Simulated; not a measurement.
## Forms of SnO2: one energy to predict

Level of theory: DFT PBE, scalar-relativistic, plane waves, PAW. Settings: cutoff 420 eV, Γ-centred meshes spaced at most about 0.3 Å⁻¹, and about 0.25 Å⁻¹ or finer for metals (2π included), Gaussian smearing. No spin polarisation.

These are static total energies at zero pressure. Rows are sorted by volume; energies count from the lowest form computed. Coordination counts O atoms around Sn (those within 1.25 times the shortest such distance or 1.15 times the sum of covalent radii, 1.27 where that leaves under three). The table shows 5 of 16 forms computed.

| row | form | source | atoms | coordination | V (Å³/atom) | gap on mesh (eV) | ΔE (meV/atom) |
| --- | --- | --- | --- | --- | --- | --- | --- |
| 1 | fluorite type, Fm-3m | Materials Project | 3 | Sn 8 | 11.3 | 0 | 252 |
| 2 | Pa-3 | Materials Project | 12 | Sn 6 | 11.5 | 0.59 | ? |
| 3 | rutile type, P4_2/mnm | COD | 6 | Sn 6 | 12.6 | 0.68 | 0 |
| 4 | anatase type, I4_1/amd | Materials Project | 6 | Sn 6 | 14.2 | 1.32 | 57 |
| 5 | cadmium chloride type, R-3m | invented, matches a Materials Project cell | 3 | Sn 6 | 14.9 | 2.03 | 149 |

The cell of row 2:

```xyz
12
Lattice="5.1698 0.0000 0.0000 0.0000 5.1698 0.0000 0.0000 0.0000 5.1698" Properties=species:S:1:pos:R:3 pbc="T T T"
Sn    0.0000    2.5849    2.5849
Sn    2.5849    2.5849    0.0000
Sn    2.5849    0.0000    2.5849
Sn    0.0000    0.0000    0.0000
O     1.7530    0.8319    4.3379
O     0.8319    4.3379    1.7530
O     4.3379    1.7530    0.8319
O     3.4168    3.4168    3.4168
O     1.7530    1.7530    1.7530
O     0.8319    3.4168    4.3379
O     4.3379    0.8319    3.4168
O     3.4168    4.3379    0.8319
```

Problem. Estimate the missing energy, and say where the row ranks.

Solution. 102 meV/atom, which puts it above row 4 and below row 5. Counting O atoms around Sn, row 2 and the lowest form (row 3) both have Sn 6.

The lowest form is a structure that the Crystallography Open Database (COD) lists.

Weakly bound directions are ill-defined at this level, which has no dispersion term (R-3m), and this can change margins and order among such cells. Kohn–Sham gaps at this level usually fall short of measured ones. The zero gap of Fm-3m may come from the functional, which often closes small gaps. Cells relaxed within their symmetry can be saddle points. Some candidate types were left out of the draw beforehand, so a known form may be missing.

At 102 meV/atom above rutile, the Pa-3 form pays for its density, but far less than fluorite does at nearly the same volume. The two are closely related: shifting the fluorite oxygens along the cube diagonals leaves each Sn with six near neighbours and two distant ones. Sn(IV) is small for eightfold coordination by oxide, which probably explains most of the energy gained. The higher density also fits Pa-3's known role as a high-pressure phase.

Equal coordination doesn't mean equal energy. From rutile through anatase to the cadmium chloride type, the octahedra share more edges, bringing the cations closer across them and raising electrostatic repulsion. Pa-3 octahedra share only corners, so its cost more likely comes from their distortion and tight oxygen packing.

The gap widens with volume in every row, unlike the energy, which is lowest at rutile. The conduction-band edge in SnO2 is largely Sn 5s, and looser packing probably narrows that band and raises its minimum. These energies alone don't fix a transition pressure.
